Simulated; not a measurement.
Band structure of SrSn$_{2}$As$_{2}$

```
Sr Sn As
1.0
     2.10200    1.21359    8.90867
    -2.10200    1.21359    8.90867
     0.00000   -2.42718    8.90867
Sr Sn As
1 2 2
Direct
  0.00000 0.00000 0.00000
  0.20860 0.20860 0.20860
  0.79140 0.79140 0.79140
  0.40736 0.40736 0.40736
  0.59264 0.59264 0.59264
```

Atom numbers follow the list: Sr1, Sn2, Sn3, As4, As5.

The conventional cell has a = 4.204 Å, b = 4.204 Å, c = 26.726 Å, α = 90.00°, β = 90.00°, γ = 120.00°. Sr (atom 1) has 6 As at 3.13 Å as nearest neighbours. Sn (atom 2) has 3 As at 2.78 Å as nearest neighbours. Around As (atom 4) lie 3 Sn at 2.78 Å and 3 Sr at 3.13 Å.

The cell is COD entry 1008735, as deposited and not checked against the literature; nothing was relaxed.

Spin–orbit coupling is left out, though it moves levels of the heavy atoms by tenths of an eV or more.

All numbers below come from DFT, PBE, all-electron LAPW, scalar-relativistic.

Sampling and basis: a Γ-centred 8×8×8 k mesh, Fermi–Dirac smearing of 0.03 eV, basis error target 0.5 meV/atom, no spin polarisation.

Points in fractions of the reciprocal vectors of this cell: Γ (0, 0, 0), T (0.5, 0.5, 0.5), H2 (0.821, 0.179, 0.5), H0 (0.5, -0.179, 0.179), L (0.5, 0, 0), S0 (0.34, -0.34, 0), S2 (0.66, 0, 0.34), F (0.5, 0, 0.5). The path joins them by straight lines in the order Γ–T–H2–H0–L–Γ–S0–S2–F; legs that retrace an earlier one aren't tabulated. Energies are in eV from the top of the valence band.

Is there a gap, and where are the band edges?

0.09 eV, indirect from Γ to L (0.5, 0, 0) (the direct gap is only 0.02 eV larger) (so small a gap may close at points that the mesh and path miss).

List the levels between -14 and 4.5 eV at the symmetry points.


Γ: -12.52, -11.86, -8.01, -4.76, -2.62, -1.91 (×2), -1.50 (×2), 0.00, 0.12, 0.98 (×2), 2.61, 2.64, 2.93 (×2), 2.99 (×2)
T: -12.28, -12.17, -7.68, -5.47, -1.93 (×2), -1.49 (×2), -1.45, -0.76, 0.12, 1.41 (×2), 1.80, 2.01 (×2), 2.90 (×2), 3.61
H2: -10.87, -10.76, -7.91, -7.79, -4.75, -4.39, -3.63, -2.63, -2.30, -2.29, 1.20, 1.30, 1.72, 3.09, 3.38, 3.79, 4.02
H0: -10.87, -10.76, -7.91, -7.79, -4.75, -4.39, -3.63, -2.63, -2.30, -2.29, 1.20, 1.30, 1.72, 3.09, 3.38, 3.79, 4.02
L: -11.03, -11.00, -8.34, -7.14, -4.56, -3.39, -3.21, -3.03, -2.47, -1.14, 0.09, 1.26, 1.33, 1.54, 2.34, 4.49
S0: -10.86, -10.76, -7.89, -7.83, -4.73, -4.41, -3.63, -2.63, -2.38, -2.23, 1.11, 1.45, 1.69, 3.13, 3.37, 3.78, 4.23
S2: -10.86, -10.76, -7.89, -7.83, -4.73, -4.41, -3.63, -2.63, -2.38, -2.23, 1.11, 1.45, 1.69, 3.13, 3.37, 3.78, 4.23
F: -11.16, -10.86, -8.25, -7.32, -4.65, -3.03, -2.98, -2.74, -2.61, -2.01, 0.54, 0.59, 1.19, 1.85, 3.36, 3.72, 4.18

Cost: the run behind this (5 atoms in its input) needed 1.9 min on 2 threads (processor not recorded). The program was a development build.
